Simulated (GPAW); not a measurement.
Runs of GPAW 26.7.0 on Al2Cu (Khatyrkite). Symmetry: I4/mcm, No. 140, tetragonal system. The conventional cell has a = 6.067 Å, b = 6.067 Å, c = 4.877 Å, α = 90.00°, β = 90.00°, γ = 90.00°. Around Cu (site symmetry 422) lie 2 Cu at 2.44 Å and 8 Al at 2.59 Å. Around Al (site symmetry m2m) lie 4 Cu at 2.59 Å and 3 Al at 2.71 to 2.90 Å. 

| level | gap on the mesh (eV) | pressure (GPa) | relaxed volume (Å³/atom) |
| --- | --- | --- | --- |
| PBEsol | none | 0.2 | 14.49 |
| PBEsol+D3(BJ)+ATM | none | 0.2 | 14.02 |
| PBEsol+D3(BJ) | none | 0.1 | 13.95 |
| PBEsol+D3 | none | 0.1 | (a) |

Alike in all rows: task relaxation of cell and atoms; potentials or basis PAW data sets generated in the run's folder for this functional, pw; no spin polarisation; cell relaxed; k mesh 5 × 5 × 5; cutoff (eV) 600; smearing fermi-dirac 0.05 eV.

Question: Estimate the missing entries.

Answer: (a) 13.98.

Caveats: with this Cu data set, volumes or pressures lay over 1.5 % or 2 GPa off other programs in two to four cells of ten; the real-space grid changes only in steps as the cell moves; pairwise dispersion overbinds metals, which lowers pressure and volume (some runs).

A gap of «none» marks a metal or a gap under the smearing width.

Time and hardware: 4 timed runs behind this (inputs of 6 atoms) took 5.8 to 6.3 min of wall time each, on one thread of Arm Neoverse V2. For example: PBEsol+D3(BJ) cell relaxation, 5.8 min; PBEsol cell relaxation, 6.1 min; PBEsol+D3 cell relaxation, 6.3 min. The times give a sense of scale, and aren't a controlled comparison. The hosts were shared with other jobs.
